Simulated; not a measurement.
# BiSCl, relaxed

Wanted: the geometry at rest of BiSCl (a crystal from a database, its volume scaled a little), relaxing the atoms in a fixed cell, and its electronic structure there.

Method: DFT, r2SCAN, no spin polarisation, plane waves, PAW.

### Step 1. Geometry

It takes space group Pnma (No. 62, orthorhombic). Conventional cell: a = 7.799 Å, b = 4.020 Å, c = 10.054 Å, α = 90.00°, β = 90.00°, γ = 90.00°. Around S (site symmetry m) lie 3 Bi at 2.62 to 2.73 Å. Bi (site symmetry m) has 3 S at 2.62 to 2.73 Å and 2 Cl at 2.95 Å as nearest neighbours. Cl (site symmetry m) has 2 Bi at 2.95 Å as nearest neighbours.

Its coordinates follow in the input file.

It starts from an earlier solution of the starting cell (checkpoint.read).

### Step 2. Relaxing

input.yaml

```yaml
crystal:
  lattice:
    - [7.798783, 0.0, 0.0]
    - [0.0, 4.020235, 0.0]
    - [0.0, 0.0, 10.053858]
  atoms:
    - { symbol: S, position: [0.8214, 0.25, 0.9514] }
    - { symbol: S, position: [0.6786, 0.75, 0.4514] }
    - { symbol: S, position: [0.3214, 0.25, 0.5486] }
    - { symbol: S, position: [0.1786, 0.75, 0.0486] }
    - { symbol: Bi, position: [0.13966, 0.25, 0.8677] }
    - { symbol: Bi, position: [0.36034, 0.75, 0.3677] }
    - { symbol: Bi, position: [0.63966, 0.25, 0.6323] }
    - { symbol: Bi, position: [0.86034, 0.75, 0.1323] }
    - { symbol: Cl, position: [0.5194, 0.25, 0.1927] }
    - { symbol: Cl, position: [0.9806, 0.75, 0.6927] }
    - { symbol: Cl, position: [0.0194, 0.25, 0.3073] }
    - { symbol: Cl, position: [0.4806, 0.75, 0.8073] }
  symmetry: { tolerance: 0.0003 }
kpoints:
  mp_grid: { grid: [4, 6, 3], shift: [0, 0, 0] }
magnetization:
  spin_polarized: false
scf:
  occupations: { method: methfessel_paxton, width: 0.113 }
  lower_state_search: "off"
hamiltonian:
  pseudopotentials: { kind: paw }
  xc: r2scan
basis:
  ecutwfc: 500
  fft_grid_basis: typed
relax:
  max_steps: 40
  f_tol: 0.03
output:
  forces: true
  stress: true
  eigenvalues: true
  bader: true
  populations: true
  elf: true
  write_potential: true
  volumetric_format: npy
  dos:
    e_range: [-12, 8]
    de: 0.05
    projected: { site_lists: { Bi: [Bi], Cl: [Cl], S: [S] } }
checkpoint:
  read: saved_state
```

The run is started by

```sh
dft run input.yaml --threads 2 --pin off --max-ram 3584MiB --backend cpu --events-out ev --progress --plain --runs-dir out
```

Q: Predict the outcome of this session. Wanted: moves; energy gained; largest move; pressure left in the fixed cell; gap; least direct gap; Bader charges.

As calculated:

| quantity | value |
| --- | --- |
| moves | 3 |
| energy gained | 1.6 meV/atom |
| largest move | 0.04 Å (Cl) |
| space group (0.01 Å), before / after | Pnma / Pnma |
| pressure left in the fixed cell | 0.5 GPa |
| gap (mesh) | 2.16 eV, indirect |
| least direct gap | 2.25 eV |
| Bader charges | S -0.81, Bi +1.48, Cl -0.67 e |

What this shows: In the fixed cell the largest move of an atom is 0.04 Å; the energy fell by 1.6 meV per atom. The run held to 8 symmetry operations, so a lower structure without them is not ruled out. The levels show a gap of 2.16 eV, with the least direct gap at 2.25 eV; within 0.7 eV of the edges the states project mainly on S p (64 %) and Cl p (22 %) below and Bi p (70 %) above. Spin-orbit coupling is left out, and with elements this heavy it can move the gap by tenths of an eV. Bi loses most charge (+1.48 e on average) and S gains most (-0.81 e). At the density minimum between Cl and S (3.39 Å) the ELF is 0.04 and the density 0.07 e/Å³, a closed-shell (ionic or weak) contact.

Keep in mind: the SCF threshold is loose for a stress.

The gaps are Kohn-Sham values of a semilocal functional, not quasiparticle or optical gaps. Such gaps usually fall short of the measured ones; spin-orbit coupling, left out here, narrows gaps with Bi, so the two errors partly cancel.

The run behind this (12 atoms in its input) took 4.3 min (wall time) on 2 threads (processor not recorded). The program was a development build.
